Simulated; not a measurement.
Wanted: the native input for a run.

```
Task                : single point
Functional          : PBE
Potentials or basis : built-in PAW
Cutoff              : 420 eV (not typed: the program's choice for these potentials)
k mesh              : 10 × 10 × 9
Occupations         : gaussian, width 0.014 eV
Spin                : collinear spin, ferromagnetic start
Starting moments    : [3.0, 0.0, 0.0] μB
```

CrB2:

```xyz
3
Lattice="2.9700 0.0000 0.0000 -1.4850 2.5721 0.0000 0.0000 0.0000 3.0700" Properties=species:S:1:pos:R:3 pbc="T T T"
Cr    0.0000    0.0000    0.0000
B     1.4850    0.8574    1.5350
B     0.0000    1.7147    1.5350
```

The input as run:

input.yaml

```yaml
crystal:
  lattice:
    - [2.97, 0.0, 0.0]
    - [-1.485, 2.5720954492, 0.0]
    - [0.0, 0.0, 3.07]
  atoms:
    - { symbol: Cr, position: [0.0, 0.0, 0.0], spin: 3.0 }
    - { symbol: B, position: [0.6666666667, 0.3333333333, 0.5] }
    - { symbol: B, position: [0.3333333333, 0.6666666667, 0.5] }
hamiltonian:
  xc: pbe
  pseudopotentials: { kind: paw }
magnetization:
  spin_polarized: true
kpoints:
  mp_grid: { grid: [10, 10, 9] }
scf:
  occupations: { method: gaussian, width: 0.014 }
output:
  forces: true
  stress: true
  eigenvalues: true
```

Potentials or basis: built-in PAW.

Launch:

```sh
$ dft run input.yaml --threads 2 --pin off --max-ram 5632MiB --backend cpu --events-out ev --progress --plain --runs-dir out
```

It gave:

The pressure is -4.2 GPa, the band gap on the k mesh is none (metal or under the smearing width) and the net moment is 1.28 μB per cell. The absolute moment is 1.37 μB per cell and the site moments are Cr +1.21; B -0.01 μB.

Caveat: a cell with one magnetic atom can't hold antiferromagnetic order, which such compounds often take.

It took 2 s on 2 threads of Intel(R) Xeon(R) Platinum 8488C (Sapphire Rapids), with other jobs on the host, peak memory 0.39 GiB.
